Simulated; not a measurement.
## A sublattice moved along a line in CaF2

Method: DFT PBE, scalar-relativistic, plane waves, PAW. The runs took a 420 eV cutoff, a Γ-centred 6×6×8 mesh and Gaussian smearing (0.05 eV). No spin polarisation. Energies are free energies at this smearing, counted from the undisturbed cell; pressure is positive in compression.

Zero of the scan (relaxed at this level; this form isn't the usual structure):

```
Ca F
1.0
     3.74710    0.00000    0.00000
     0.00000    3.74710    0.00000
     0.00000    0.00000    3.01960
Ca F
1 2
Cartesian
  0.0000 0.0000 1.5098
  0.0000 1.8735 0.0000
  1.8735 0.0000 0.0000
```

Every Ca atom is moved by x along the Cartesian unit vector (0.000, 0.000, 1.000); the cell and all other atoms stay fixed.

| x (Å) | ΔE (meV/cell) |
| --- | --- |
| -0.2000 | 58.8 |
| -0.1000 | 14.2 |
| 0.0000 | 0.0 |
| 0.0250 | 0.9 |
| 0.0500 | 3.5 |
| 0.0750 | 8.0 |
| 0.1250 | 22.4 |
| 0.1500 | 32.4 |
| 0.1750 | 44.6 |

Predict the gap on the mesh (eV) at each point.

| x (Å) | gap on the mesh (eV) |
| --- | --- |
| -0.2000 | 5.43 |
| -0.1000 | 5.23 |
| 0.0000 | 5.16 |
| 0.0250 | 5.16 |
| 0.0500 | 5.17 |
| 0.0750 | 5.20 |
| 0.1250 | 5.27 |
| 0.1500 | 5.31 |
| 0.1750 | 5.37 |

Cost: 9 runs of about 1.2 core-minutes in all, on AMD EPYC 7571 (shared hosts).